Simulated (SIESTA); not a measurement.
Crystal: NbW.

```
W Nb
1.0
     1.61743   -2.27363    0.00000
     1.61743    2.27363    0.00000
     0.00000    0.00000    4.59849
W Nb
1 1
Direct
  0.50000 0.50000 0.50000
  0.00000 0.00000 0.00000
```

The cell comes from a database or a generator and needn't be the stable form of this composition.

Base run:

| Property | Result |
| --- | --- |
| Program | SIESTA 5.4.2 |
| Functional | LDA |
| Potentials or basis | PseudoDojo 0.4 standard (LDA files) |
| Basis | DZP (energy shift 0.003 Ry; two zetas on semicore shells) |
| Grid cutoff | 800 Ry |
| Energy shift | 0.003 Ry |
| k mesh | 10 × 10 × 6 |
| Occupations | fermi-dirac, width 0.05 eV |
| Spin | no spin polarisation |

Its results: band gap on the k mesh none (metal or under the smearing width); pressure -9.1 GPa.

Question: The run is repeated on the same cell with these changes: functional from LDA to PBEsol; potentials or basis from PseudoDojo 0.4 standard (LDA files) to PseudoDojo 0.4 standard (PBEsol files). What comes out?

Answer: Band gap on the k mesh none (metal or under the smearing width); pressure -4.1 GPa.

Caveats: short orbitals over semicore shells can move pressures by several GPa; spin-orbit coupling is left out, which moves the levels of the heavy elements; the basis of atomic orbitals isn't converged, which shifts pressures, moduli and gaps.

Wall-clock times with 2 atoms in the input: LDA band structure, 79 s on one thread of Arm Neoverse V2; PBEsol band structure, 1.7 min on one thread of Arm Neoverse V1. Launch command of the longer: `siesta < NbW.fdf > NbW.out 2>&1`. This isn't a like-for-like benchmark. The hosts were shared with other jobs.
